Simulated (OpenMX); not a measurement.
# Li2O (P1) in OpenMX: convergence with criterion

Aim: find how far criterion must go before the results for Li2O settle, at LDA. This setting moves, with any that are tied to it; all else stays.

All numbers are computed with OpenMX 3.8.5; they aren't measurements. Logs are shortened: lines on timing, memory, paths and dates and some standing lists are left out, and cuts for length are marked.

## Step 1: The cell of the first run

The typed cell holds 3 atoms: a = 3.291 Å, b = 3.291 Å, c = 3.291 Å, α = 60.00°, β = 60.00°, γ = 60.00°.

The cell comes from a database or a generator and needn't be the stable form of this composition.

The cell isn't the ideal one: atoms moved at random, drawn with an rms of 0.15 Å.

## Step 2: With criterion 1.0e-3

File Li2O.dat:

```
System.CurrrentDirectory             ./
System.Name                          Li2O
DATA.PATH                            ./DFT_DATA13
level.of.stdout                      1
level.of.fileout                     1
Species.Number                       2
<Definition.of.Atomic.Species
  O   O6.0-s2p2              O_CA13
  Li  Li8.0-s3p1             Li_CA13
Definition.of.Atomic.Species>

Atoms.Number                         3
Atoms.SpeciesAndCoordinates.Unit     FRAC
<Atoms.SpeciesAndCoordinates
    1  O    -0.0258640000   -0.0024780000    0.0172150000   3.000  3.000
    2  Li    0.2485050000    0.2693080000    0.2572490000   1.500  1.500
    3  Li    0.7497060000    0.7185440000    0.8025350000   1.500  1.500
Atoms.SpeciesAndCoordinates>

Atoms.UnitVectors.Unit               Ang
<Atoms.UnitVectors
     0.0000000000    2.3268543819    2.3268543819
     2.3268543819    0.0000000000    2.3268543819
     2.3268543819    2.3268543819    0.0000000000
Atoms.UnitVectors>

scf.XcType                           LDA
scf.SpinPolarization                 off
scf.ElectronicTemperature            580.226
scf.energycutoff                     400.0
scf.maxIter                          100
scf.EigenvalueSolver                 band
scf.Kgrid                            7 7 7
scf.Mixing.Type                      rmm-diisk
scf.Init.Mixing.Weight               0.05
scf.Min.Mixing.Weight                0.001
scf.Max.Mixing.Weight                0.3
scf.Mixing.History                   25
scf.Mixing.StartPulay                8
scf.criterion                        1.0e-3
scf.stress.tensor                    on
MD.Type                              nomd
```

Potentials or basis: OpenMX 2013 LDA set, O6.0-s2p2, Li8.0-s3p1, grid cutoff 400 Ry.

Started as:

```sh
openmx Li2O.dat -nt 1 > Li2O.std
```

Li2O.out:

```text
Required cutoff energy (Ryd) for 3D-grids = 400.0000
      Used cutoff energy (Ryd) for 3D-grids = 392.0350, 392.0350, 392.0350
  Num. of grids of a-, b-, and c-axes = 32, 32, 32

  Num.Grid1.    32
  Num.Grid2.    32
  Num.Grid3.    32

  Cell_Volume =    170.033352967569 (Bohr^3)
  GridVol     =      0.005189006133 (Bohr^3)
  Cell vectors (bohr) of the grid cell (gtv)
    gtv_a =  0.000000000000,  0.137409912410,  0.137409912410
    gtv_b =  0.137409912410,  0.000000000000,  0.137409912410
    gtv_c =  0.137409912410,  0.137409912410,  0.000000000000
    |gtv_a| =  0.194326961735
    |gtv_b| =  0.194326961735
    |gtv_c| =  0.194326961735

***********************************************************

***********************************************************
                  SCF history at MD= 1
***********************************************************

   SCF=   1  NormRD=  1.000000000000  Uele= -13.056586012587
   SCF=   2  NormRD=  1.783456654474  Uele= -12.955808081083
   SCF=   3  NormRD=  1.723580576966  Uele= -12.936536775841
   SCF=   4  NormRD=  0.858293893527  Uele= -12.661036503987
   SCF=   5  NormRD=  0.410630919486  Uele= -12.486041731255
   SCF=   6  NormRD=  0.304181556975  Uele= -12.421562373450
   SCF=   7  NormRD=  0.215588570126  Uele= -12.413135902251
   SCF=   8  NormRD=  0.148432680015  Uele= -12.410482688783
   SCF=   9  NormRD=  0.006804746543  Uele= -12.404333358870
   SCF=  10  NormRD=  0.007170266911  Uele= -12.400782894821
   SCF=  11  NormRD=  0.000392312512  Uele= -12.401992314703
   SCF=  12  NormRD=  0.000149645953  Uele= -12.402153946410

***********************************************************
        Total energy (Hartree) at MD = 1
***********************************************************

  Uele.        -12.402153946410

  Ukin.         25.682889997919
  UH0.        -527.926473876588
  UH1.           0.037614320579
  Una.         -20.413672436988
  Unl.          -8.956927396990
  Uxc0.         -3.726694144190
  Uxc1.         -3.726694144190
  Ucore.       507.861889739762
  Uhub.          0.000000000000
  Ucs.           0.000000000000
  Uzs.           0.000000000000
  Uzo.           0.000000000000
  Uef.           0.000000000000
  UvdW           0.000000000000
  Utot.        -31.168067940686

  Note:
[... 19 lines left out ...]
  (see also PRB 72, 045121(2005) for the energy contributions)

  Chemical potential (Hartree)      -0.312500000000

***********************************************************
           Eigenvalues (Hartree) of SCF KS-eq.
***********************************************************

   Chemical Potential (Hatree) =  -0.31250000000000
   Number of States            =  12.00000000000000
   Eigenvalues
              Up-spin           Down-spin

   kloop=0
   k1=  -0.42857 k2=  -0.42857 k3=  -0.42857

    1   -1.94988763384257  -1.94988763384257
    2   -1.94702295507196  -1.94702295507196
    3   -0.95212284938170  -0.95212284938170
    4   -0.50506069989812  -0.50506069989812
    5   -0.42493759024601  -0.42493759024601
    6   -0.41133990890021  -0.41133990890021
    7   -0.08124417872879  -0.08124417872879
    8   -0.01792964408335  -0.01792964408335
    9    0.07984739903793   0.07984739903793
   10    0.14810932261453   0.14810932261453
   11    0.28104300358054   0.28104300358054
   12    0.30571832284800   0.30571832284800
   [... 8 higher levels ...]

   kloop=1
   k1=  -0.42857 k2=  -0.42857 k3=  -0.28571

    1   -1.95007991870090  -1.95007991870090
    2   -1.94579559852997  -1.94579559852997
    3   -0.95265650412679  -0.95265650412679
    4   -0.49335799310738  -0.49335799310738
    5   -0.43525796886408  -0.43525796886408
    6   -0.42202806482942  -0.42202806482942
    7   -0.11740583289486  -0.11740583289486
    8   -0.00238437942099  -0.00238437942099
    9    0.06904928583526   0.06904928583526
   10    0.09842026967729   0.09842026967729
   11    0.23645974767836   0.23645974767836
   12    0.40315797007383   0.40315797007383
   [... 8 higher levels ...]

   [... 169 further k-points ...]

   kloop=171
   k1=   0.00000 k2=  -0.00000 k3=   0.00000

    1   -1.95138190096470  -1.95138190096470
    2   -1.93954971070828  -1.93954971070828
    3   -0.96111129326369  -0.96111129326369
    4   -0.40358110201740  -0.40358110201740
    5   -0.39661606807802  -0.39661606807802
    6   -0.39148373700039  -0.39148373700039
    7   -0.21756010883569  -0.21756010883569
    8    0.09688073678423   0.09688073678423
    9    0.10093678195848   0.10093678195848
   10    0.10497050466520   0.10497050466520
   11    0.39148798896859   0.39148798896859
   12    0.44194117859233   0.44194117859233
   [... 8 higher levels ...]

***********************************************************
                   Mulliken populations
***********************************************************

  Total spin moment (muB)   0.000000000

                    Up spin      Down spin     Sum           Diff
      1    O      3.316472234  3.316472234   6.632944469   0.000000000
      2   Li      1.341427159  1.341427159   2.682854317   0.000000000
      3   Li      1.342100607  1.342100607   2.684201214   0.000000000

 Sum of MulP: up   =     6.00000 down          =     6.00000
              total=    12.00000 ideal(neutral)=    12.00000

  Decomposed Mulliken populations

    1    O          Up spin      Down spin     Sum           Diff
            multiple
  s           0    0.918029847  0.918029847   1.836059695   0.000000000
   sum over m      0.918029847  0.918029847   1.836059695   0.000000000
  s           1   -0.000309604 -0.000309604  -0.000619208   0.000000000
   sum over m     -0.000309604 -0.000309604  -0.000619208   0.000000000
   sum over m+mul  0.917720244  0.917720244   1.835440487   0.000000000
  px          0    0.802402889  0.802402889   1.604805778   0.000000000
  py          0    0.802039658  0.802039658   1.604079316   0.000000000
  pz          0    0.802253765  0.802253765   1.604507530   0.000000000
   sum over m      2.406696312  2.406696312   4.813392624   0.000000000
  px          1   -0.002674970 -0.002674970  -0.005349939   0.000000000
  py          1   -0.002625786 -0.002625786  -0.005251573   0.000000000
  pz          1   -0.002643565 -0.002643565  -0.005287130   0.000000000
   sum over m     -0.007944321 -0.007944321  -0.015888642   0.000000000
   sum over m+mul  2.398751991  2.398751991   4.797503982   0.000000000

    2   Li          Up spin      Down spin     Sum           Diff
            multiple
  s           0    0.972931569  0.972931569   1.945863138   0.000000000
   sum over m      0.972931569  0.972931569   1.945863138   0.000000000
  s           1    0.060547830  0.060547830   0.121095659   0.000000000
   sum over m      0.060547830  0.060547830   0.121095659   0.000000000
  s           2   -0.001530299 -0.001530299  -0.003060597   0.000000000
   sum over m     -0.001530299 -0.001530299  -0.003060597   0.000000000
   sum over m+mul  1.031949100  1.031949100   2.063898200   0.000000000
  px          0    0.104205800  0.104205800   0.208411599   0.000000000
  py          0    0.103074467  0.103074467   0.206148935   0.000000000
  pz          0    0.102197792  0.102197792   0.204395584   0.000000000
   sum over m      0.309478059  0.309478059   0.618956118   0.000000000
   sum over m+mul  0.309478059  0.309478059   0.618956118   0.000000000

    3   Li          Up spin      Down spin     Sum           Diff
            multiple
  s           0    0.972889003  0.972889003   1.945778006   0.000000000
   sum over m      0.972889003  0.972889003   1.945778006   0.000000000
  s           1    0.060994745  0.060994745   0.121989489   0.000000000
   sum over m      0.060994745  0.060994745   0.121989489   0.000000000
  s           2   -0.001464469 -0.001464469  -0.002928939   0.000000000
   sum over m     -0.001464469 -0.001464469  -0.002928939   0.000000000
   sum over m+mul  1.032419278  1.032419278   2.064838556   0.000000000
  px          0    0.104447763  0.104447763   0.208895525   0.000000000
  py          0    0.102158885  0.102158885   0.204317771   0.000000000
  pz          0    0.103074681  0.103074681   0.206149361   0.000000000
   sum over m      0.309681329  0.309681329   0.619362658   0.000000000
   sum over m+mul  0.309681329  0.309681329   0.619362658   0.000000000

***********************************************************
       xyz-coordinates (Ang) and forces (Hartree/Bohr)
***********************************************************

<coordinates.forces
  3
    1     O     2.36115   2.30673   4.58776   0.000896248534  0.006484444701  0.004192758824
    2    Li     1.22522   1.17682   1.20488  -0.000838149617  0.003595223856 -0.008978582704
    3    Li     3.53933   3.61184   3.41640  -0.000097444829 -0.010151976970  0.004743263932
coordinates.forces>

***********************************************************
       Fractional coordinates of the final structure
***********************************************************

     1      O     0.97413600000000   0.99752200000000   0.01721500000000
     2     Li     0.24850500000000   0.26930800000000   0.25724900000000
     3     Li     0.74970600000000   0.71854400000000   0.80253500000000
```

Li2O.std:

```text
*******************************************************
 Welcome to OpenMX   Ver. 3.8.5
 Copyright (C), 2002-2014, T. Ozaki
 OpenMX comes with ABSOLUTELY NO WARRANTY.
 This is free software, and you are welcome to
 redistribute it under the constitution of the GNU-GPL.
*******************************************************
[... 225 lines left out ...]
  Uzs   =       0.000000000000
  Uzo   =       0.000000000000
  Uef   =       0.000000000000
  UvdW  =       0.000000000000
  Utot  =     -31.168067940686

*******************************************************
             MD or geometry opt. at MD = 1
*******************************************************

outputting data on grids to files...

The calculation was normally finished.
```

Wall time 82 s (1 thread of Arm Neoverse V1, shared host); peak memory 0.75 GiB.

Results:

```yaml
Free_energy: -848.1263 eV
Pressure: -6.7 GPa
Largest_force: 0.576 eV/Å
Band_gap_on_the_k_mesh: 4.73 eV, direct
Mulliken_charges: O -0.63; Li +0.32 e
```

## Step 3: With criterion 1.0e-4

Li2O.dat, as its differences from that of step 2:

```diff
@@ -39,3 +39,3 @@
 scf.Mixing.StartPulay                8
-scf.criterion                        1.0e-3
+scf.criterion                        1.0e-4
 scf.stress.tensor                    on
```

Potentials or basis: OpenMX 2013 LDA set, O6.0-s2p2, Li8.0-s3p1, grid cutoff 400 Ry.

Started as:

```sh
openmx Li2O.dat -nt 1 > Li2O.std
```

Wall time 84 s (1 thread of Arm Neoverse V1, shared host); peak memory 0.75 GiB.

What came out:

```yaml
Free_energy: -848.1265 eV
Pressure: -6.7 GPa
Largest_force: 0.576 eV/Å
Band_gap_on_the_k_mesh: 4.73 eV, direct
Mulliken_charges: O -0.63; Li +0.32 e
```

## Step 4: With criterion 1.0e-5

Li2O.dat, as its differences from that of step 3:

```diff
@@ -39,3 +39,3 @@
 scf.Mixing.StartPulay                8
-scf.criterion                        1.0e-4
+scf.criterion                        1.0e-5
 scf.stress.tensor                    on
```

Started as:

```sh
openmx Li2O.dat -nt 1 > Li2O.std
```

Wall time 85 s (1 thread of Arm Neoverse V1, shared host); peak memory 0.75 GiB.

What came out:

```
Free energy            : -848.1265 eV
Pressure               : -6.7 GPa
Largest force          : 0.576 eV/Å
Band gap on the k mesh : 4.73 eV, direct
Mulliken charges       : O -0.63; Li +0.32 e
```

## Step 5: With criterion 1.0e-6

Li2O.dat, as its differences from that of step 4:

```diff
@@ -39,3 +39,3 @@
 scf.Mixing.StartPulay                8
-scf.criterion                        1.0e-5
+scf.criterion                        1.0e-6
 scf.stress.tensor                    on
```

Started as:

```sh
openmx Li2O.dat -nt 1 > Li2O.std
```

Wall time 87 s (1 thread of Arm Neoverse V1, shared host); peak memory 0.75 GiB.

What came out:

- Free energy: -848.1265 eV
- Pressure: -6.7 GPa
- Largest force: 0.576 eV/Å
- Band gap on the k mesh: 4.73 eV, direct
- Mulliken charges: O -0.63; Li +0.32 e

## Step 6: With criterion 1.0e-7

Li2O.dat, as its differences from that of step 5:

```diff
@@ -39,3 +39,3 @@
 scf.Mixing.StartPulay                8
-scf.criterion                        1.0e-6
+scf.criterion                        1.0e-7
 scf.stress.tensor                    on
```

Potentials or basis: OpenMX 2013 LDA set, O6.0-s2p2, Li8.0-s3p1, grid cutoff 400 Ry.

Started as:

```sh
openmx Li2O.dat -nt 1 > Li2O.std
```

It took 90 s on 1 thread of Arm Neoverse V1, shared host; peak memory 0.75 GiB.

What came out:

```
Free energy            : -848.1265 eV
Pressure               : -6.7 GPa
Largest force          : 0.576 eV/Å
Band gap on the k mesh : 4.73 eV, direct
Mulliken charges       : O -0.63; Li +0.32 e
```

## Step 7: With criterion 1.0e-8

Li2O.dat, as its differences from that of step 6:

```diff
@@ -39,3 +39,3 @@
 scf.Mixing.StartPulay                8
-scf.criterion                        1.0e-7
+scf.criterion                        1.0e-8
 scf.stress.tensor                    on
```

Started as:

```sh
openmx Li2O.dat -nt 1 > Li2O.std
```

Run time: 89 s. Hardware: 1 thread of Arm Neoverse V1, shared host; peak memory 0.75 GiB.

What came out:

* Free energy: -848.1265 eV
* Pressure: -6.7 GPa
* Largest force: 0.576 eV/Å
* Band gap on the k mesh: 4.73 eV, direct
* Mulliken charges: O -0.63; Li +0.32 e

## Step 8: With criterion 1.0e-9

Li2O.dat, as its differences from that of step 7:

```diff
@@ -39,3 +39,3 @@
 scf.Mixing.StartPulay                8
-scf.criterion                        1.0e-8
+scf.criterion                        1.0e-9
 scf.stress.tensor                    on
```

Started as:

```sh
openmx Li2O.dat -nt 1 > Li2O.std
```

Wall time 91 s (1 thread of Arm Neoverse V1, shared host); peak memory 0.75 GiB.

Results:

```yaml
Free_energy: -848.1265 eV
Pressure: -6.7 GPa
Largest_force: 0.576 eV/Å
Band_gap_on_the_k_mesh: 4.73 eV, direct
Mulliken_charges: O -0.63; Li +0.32 e
```

## Step 9: With criterion 1.0e-10

Li2O.dat, as its differences from that of step 8:

```diff
@@ -39,3 +39,3 @@
 scf.Mixing.StartPulay                8
-scf.criterion                        1.0e-9
+scf.criterion                        1.0e-10
 scf.stress.tensor                    on
```

Potentials or basis: OpenMX 2013 LDA set, O6.0-s2p2, Li8.0-s3p1, grid cutoff 400 Ry.

Started as:

```sh
openmx Li2O.dat -nt 1 > Li2O.std
```

Run time: 94 s. Hardware: 1 thread of Arm Neoverse V1, shared host; peak memory 0.75 GiB.

Results (log left out):

```yaml
Free_energy: -848.1265 eV
Pressure: -6.7 GPa
Largest_force: 0.576 eV/Å
Band_gap_on_the_k_mesh: 4.73 eV, direct
Mulliken_charges: O -0.63; Li +0.32 e
```

## Step 10: The series at a glance

```tsv
criterion	energy less the tightest run, at zero smearing (meV/atom)	SCF cycles	CPU time (s)	peak memory (GiB)
1.0e-3	0.04	12	82	0.75
1.0e-4	0.00	13	83	0.75
1.0e-5	0.00	14	85	0.75
1.0e-6	0.00	15	87	0.75
1.0e-7	0.00	16	89	0.75
1.0e-8	0.00	16	89	0.75
1.0e-9	0.00	17	91	0.75
1.0e-10	0.00	18	94	0.75
```

Against the tightest run, the energy stays within 1 meV/atom from 1.0e-3 on. The tightest run that finished is the yardstick and may itself not be fully converged.

Caveats: an odd mesh through Γ misses points on the zone boundary, where band edges often lie; the basis of atomic orbitals isn't converged, which shifts pressures, moduli and gaps.
